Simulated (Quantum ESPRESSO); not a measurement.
VS2:

```
V S
1.0
     3.26967    0.00000    0.00000
    -1.63483    2.83161    0.00000
     0.00000    0.00000    5.93307
V S
1 2
Direct
  0.00000 0.00000 0.00000
  0.33333 0.66667 0.23938
  0.66667 0.33333 0.76062
```

The cell is a database's computed one.

| Property | Result |
| --- | --- |
| Program | Quantum ESPRESSO 7.5 |
| Task | single point |
| Functional | PBE |
| Potentials or basis | SSSP 1.3 efficiency PBE |
| Cutoff | 748 eV |
| Density cutoff | 5987 eV |
| k mesh | 9 × 9 × 5 |
| Occupations | fermi-dirac, width 0.05 eV |
| Spin | collinear spin, ferromagnetic start |
| Starting moments | [2.0, 0.0, 0.0] μB |

On this cell: pressure -0.8 GPa; largest force 0.153 eV/Å; net moment 0.71 μB per cell; site moments V +0.66; S -0.04 μB; band gap on the k mesh none (metal or under the smearing width).

The same run follows on a disturbed copy (atoms moved at random, drawn with an rms of 0.05 Å):

```
V S
1.0
     3.26967    0.00000    0.00000
    -1.63483    2.83161    0.00000
     0.00000    0.00000    5.93307
V S
1 2
Cartesian
  0.0095 0.0163 0.0315
  0.0447 1.9105 1.4475
  1.6718 0.9809 4.4395
```

**Question.** What does the disturbed cell give?

**Answer.** The energy (extrapolated to zero smearing) moves by +14.6 meV/atom; pressure -4.0 GPa; largest force 0.939 eV/Å; net moment 0.70 μB per cell; site moments V +0.66; S -0.03, -0.05 μB; band gap on the k mesh none (metal or under the smearing width).

Forces on the atoms (eV/Å):
```
V    0.079  0.022 -0.834
S   -0.089  0.018 -0.104
S    0.011 -0.040  0.938
```

Stress tensor (GPa, compression positive):
```
-4.31  0.19 -0.41
 0.19 -4.33  0.23
-0.41  0.23 -3.27
```

Caveats: this functional lacks dispersion, which binds the layers, so the pressure and a relaxed spacing across them are unreliable (some runs).

Timing: of two timed runs behind this (PBE single point; inputs of 3 atoms), the shorter took 2.3 min of wall time and the longer 7.5 min, on 2 threads of Intel Xeon 6975P-C (Granite Rapids). Launch command of the longer: `OMP_NUM_THREADS=2 pw.x -in pw.in > pw.out`. The hosts were shared, so the times are rough.
